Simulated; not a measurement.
## MoS2: the effect of target pressure

The system is MoS2.

```
Mo S
1.0
     1.58000    0.91221    6.15000
    -1.58000    0.91221    6.15000
     0.00000   -1.82443    6.15000
Mo S
1 2
Cartesian
  0.0000 0.0000 0.0000
  0.0000 0.0000 7.6936
  0.0000 0.0000 4.6125
```

Measurements of this composition are mostly on another form, of space group No. 194.

Alike in all runs:

| Item | Value |
| --- | --- |
| Program | unnamed code |
| Task | relaxation of cell and atoms |
| Functional | r2SCAN |
| Potentials or basis | built-in PAW |
| Cutoff | 500 eV (not typed: the program's choice for these potentials) |
| k mesh | 10 × 10 × 10 |
| Occupations | fermi-dirac, width 0.05 eV |
| Spin | no spin polarisation |

Each run relaxes the cell or the atoms first.

Task: One run gave: relaxed volume 17.81 Å³/atom; gap on the mesh 1.03 eV. Which target pressure did it use?
A. 0 GPa
B. 5 GPa
C. 20 GPa
D. 10 GPa
E. 2 GPa

Result: E.

```csv
target pressure,relaxed volume (Å³/atom),gap on the mesh (eV)
0 GPa,19.02,1.27
2 GPa,17.81,1.03
5 GPa,16.95,0.82
10 GPa,16.05,0.59
20 GPa,14.89,0.25
30 GPa,14.09,none
```

Caveats: the plane-wave basis is chosen anew once the cell has moved, so the energies of steps on either side of that aren't comparable; the PAW data sets come from PBE, with cores solved anew for the run's functional, which leaves a small shift of forces and pressure; the volume moved by over 15 % (some runs).

A k mesh can miss the band edges.

A gap of «none» marks a metal or a gap under the smearing width.

Cost: 6 timed runs behind this (r2SCAN cell relaxation; inputs of 3 atoms) took 45 to 71 s of wall time each (median 55 s), on 2 threads of Intel Xeon Platinum 8488C (Sapphire Rapids). Launch command: `dft run input.yaml --threads 2 --pin off --max-ram 5632MiB --backend cpu --events-out ev --progress --plain --runs-dir out`. The hosts were shared with other jobs. The program was a development build.
